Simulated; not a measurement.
A first try at a formation energy from the elements of CuAu and its elements, using the program through its Python package.

Script `run_formation.py`:
```python
"""Formation energy of CuAu from the elements, after relaxing cells and atoms."""

from collections import Counter
from dataclasses import dataclass
import warnings

import dft as az
import numpy as np


@dataclass(frozen=True)
class Options:
    xc: str = "pbesol"
    k_spacing: float = 0.3
    smearing: str = "fermi_dirac"
    smearing_width: float = 0.1


opts = Options()

PHASES = {
    "CuAu": (
        [(2.81075, 0.0, 0.0), (0.0, 2.81075, 0.0), (0.0, 0.0, 3.685)],
        [
            ("Cu", (0.5, 0.5, 0.5)),
            ("Au", (0.0, 0.0, 0.0)),
        ],
    ),
    "Cu": (
        [(0.0, 1.8075, 1.8075), (1.8075, 0.0, 1.8075), (1.8075, 1.8075, 0.0)],
        [
            ("Cu", (0.0, 0.0, 0.0)),
        ],
    ),
    "Au": (
        [(0.0, 2.035, 2.035), (2.035, 0.0, 2.035), (2.035, 2.035, 0.0)],
        [
            ("Au", (0.0, 0.0, 0.0)),
        ],
    ),
}


def build(vectors, sites):
    crystal = az.Crystal(lattice=az.Lattice.of(vectors))
    for symbol, position in sites:
        crystal = crystal.atom(symbol, position)
    return crystal


def compute(name, crystal):
    calc = crystal.calculation()
    calc = calc.functional(opts.xc)
    calc = calc.basis(38 * az.Ry)
    calc = calc.kpoints(spacing=opts.k_spacing)
    calc = calc.occupations(opts.smearing, width=opts.smearing_width)
    calc = calc.stress()
    if name in {"Cu", "Au"}:
        calc = calc.functional("lda")
    calc = calc.relax(force_tolerance=0.02, max_steps=30, cell=True)
    return calc.run(threads=1, backend="cpu")


def counts(outcome):
    return Counter(site.symbol for site in outcome.lattice.sites)

def formation_energy(outcome, mu):
    n = counts(outcome)
    return (outcome.report["energy_sigma0_ev"] - sum(k * mu[element] for element, k in n.items())) / sum(n.values())


def volume_per_atom(outcome):
    return abs(np.linalg.det(outcome.lattice.cell_ang)) / len(outcome.lattice.sites)

warnings.simplefilter("ignore", az.DeckWarning)

phases = {name: build(*cell) for name, cell in PHASES.items()}

done = {name: compute(name, crystal) for name, crystal in phases.items()}

# chemical potentials of the elements at zero temperature
references = {"Cu": "Cu", "Au": "Au"}
mu = {element: done[name].report["energy_sigma0_ev"] / len(done[name].lattice.sites) for element, name in references.items()}

target = done["CuAu"]
heat = formation_energy(target, mu)
n = counts(target)
print("cell content:", dict(n), " volume", round(volume_per_atom(target), 3), "A^3/atom")
print("formation energy", round(heat, 4), "eV/atom,", round(heat * sum(n.values()), 4), "eV per cell")
print("bound against the elements" if heat < 0 else "unbound against the elements")
```

```console
$ python run_formation.py
cell content: {<Element.CU: 'Cu'>: 1, <Element.AU: 'Au'>: 1}  volume 14.198 A^3/atom
formation energy -87.636 eV/atom, -175.2721 eV per cell
bound against the elements
```

The script ran to its end, but the result can't be trusted. Why?

The fault: the reference phases are run under another functional than the compound. Mended:

```diff
--- before
+++ after
@@ -57,4 +57,2 @@
     calc = calc.stress()
-    if name in {"Cu", "Au"}:
-        calc = calc.functional("lda")
     calc = calc.relax(force_tolerance=0.02, max_steps=30, cell=True)
```

After the fix:

```console
$ python run_formation.py
cell content: {<Element.CU: 'Cu'>: 1, <Element.AU: 'Au'>: 1}  volume 14.198 A^3/atom
formation energy -0.0375 eV/atom, -0.0749 eV per cell
bound against the elements
```

Caveats:
- For the metals among these phases the mesh is modest: differences between phases can be off by up to 40 meV an atom.
- Spin-orbit coupling, which matters for elements this heavy, is left out.
- The cells come from databases of deposited and of computed structures, and not all need be stable phases.
- The compound is the structure given, not necessarily its lowest; energies are at zero temperature, with no correction for gases. A semilocal functional's error on such energies is often 0.05 to 0.1 eV an atom, and 0.1 to 0.3 eV against gases such as O2 or F2.
- It ran for 34 s on 1 thread of Arm Neoverse V2 (shared host), peak memory 0.43 GiB.

(Lines on the test bed's own set-up are left out of the output.)
